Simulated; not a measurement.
Theory: DFT PBE, scalar-relativistic, plane waves, PAW. All cells share a 420 eV cutoff and Γ-centred k meshes spaced at most about 0.3 Å⁻¹ (about 0.25 or finer for metals, 2π included). No spin polarisation.

These are static total energies at zero pressure.

Two relaxed structures of K3As:

A.

```xyz
8
Lattice="5.8554 0.0000 0.0000 -2.9277 5.0709 0.0000 0.0000 0.0000 10.3853" Properties=species:S:1:pos:R:3 pbc="T T T"
K     0.0000    3.3806    9.5709
K     2.9277    1.6903    4.3783
K     0.0000    0.0000    2.5963
K     0.0000    0.0000    7.7890
K     0.0000    3.3806    6.0070
K     2.9277    1.6903    0.8144
As    2.9277    1.6903    7.7890
As    0.0000    3.3806    2.5963
```

B.

```xyz
4
Lattice="6.5209 0.0000 0.0000 0.0000 6.5209 0.0000 0.0000 0.0000 6.5209" Properties=species:S:1:pos:R:3 pbc="T T T"
K     3.2604    0.0000    0.0000
K     0.0000    3.2604    0.0000
K     0.0000    0.0000    3.2604
As    0.0000    0.0000    0.0000
```

Question: Which is lower in energy, and by how much?

Answer: A is lower, by 104 meV/atom. A has the Na3As type, space group P6_3/mmc (No. 194), 38.5 Å³/atom and a gap of 0.10 eV on its mesh; B has the anti-ReO3 type, space group Pm-3m (No. 221), 69.3 Å³/atom and no gap. Counting K atoms around As (those within 1.25 times the shortest such distance or 1.15 times the sum of covalent radii; a plus sign parts nearer from farther groups), A has As 5+6 and B has As 6. The denser one is the lower, and pressure would at first widen the difference. In A, K on a site of symmetry 3m is surrounded by 1 As at 3.41 Å, 7 K at 3.56–3.82 Å and 3 As at 3.82 Å; around K on a site of symmetry -6m2 lie 3 As at 3.38 Å and 6 K at 3.82 Å; As has 5 K at 3.38–3.41 Å and 6 K at 3.82 Å. In B, K is surrounded by 2 As at 3.26 Å; As has 6 K at 3.26 Å. Origin: A, reached from a Materials Project cell; B, invented. Shaken at random and relaxed again, B came back.

Kohn–Sham gaps at this level usually fall short of measured ones. The zero gap of Pm-3m may come from the functional, which often closes small gaps. Cells without such a test can be saddle points.
